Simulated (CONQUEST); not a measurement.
## LiF (Griceite) under changes of volume

One of the cells (8.169 Å³/atom); the others are scaled copies at fixed shape and fractional positions:

```
F Li
1.0
     2.84823    0.00000    0.00000
     0.00000    2.84823    0.00000
     0.00000    0.00000    4.02800
F Li
2 2
Direct
  0.00000 0.00000 0.50000
  0.50000 0.50000 0.00000
  0.00000 0.00000 0.00000
  0.50000 0.50000 0.50000
```

| Item | Value |
| --- | --- |
| Program | CONQUEST 1.3 |
| Functional | PBE |
| Potentials or basis | PseudoDojo NC PBE, DZP, grid of 32 × 32 × 48 points |
| k mesh | 9 × 9 × 7 |
| Occupations | fermi-dirac, width 0.05 eV |
| Spin | no spin polarisation |

| volume (Å³/atom) | energy over the lowest point (meV/atom) | pressure (GPa) | gap on the mesh (eV) |
| --- | --- | --- | --- |
| 7.679 | 20.33 | 8.4 | 9.63 |
| 7.842 | 12.69 | 6.5 | 9.43 |
| 8.006 | 6.94 | 4.7 | 9.23 |
| 8.169 | 2.96 | 3.1 | 9.05 |
| 8.333 | ? | ? | ? |
| 8.496 | 0.00 | 0.0 | 8.71 |
| 8.659 | 0.59 | -1.2 | 8.55 |

What does the run at 8.333 Å³/atom give?

Energy over the lowest point 0.69 meV/atom; pressure 1.4 GPa; gap on the mesh 8.88 eV.

Worked out: A Birch-Murnaghan fit of order 3 (a polynomial in V^(-2/3)) to the other rows has its minimum at 8.50 Å³/atom with B0 = V·E''(V) = 71 GPa and B' = 3.3. It gives 0.72 meV/atom at 8.333 Å³/atom, against the run's 0.69, and -dE/dV = 1.5 GPa, against 1.4. A straight line through the other rows of the gap, of slope -8.97 eV per unit of ln V, gives 8.88 eV, against the run's 8.88.

Energies are extrapolated to zero smearing.

Caveats: an odd mesh through Γ misses points on the zone boundary, where band edges often lie; the basis of atomic orbitals isn't converged, which shifts pressures, moduli and gaps; the run breaks the cell's symmetry a little (some runs).

Timing: 7 timed runs behind this (PBE equation of state) took 2.3 to 3.5 min of wall time each (median 2.5 min), on one thread of Intel Xeon Platinum 8375C (Ice Lake). Launch command: `Conquest`. The hosts were shared with other jobs.
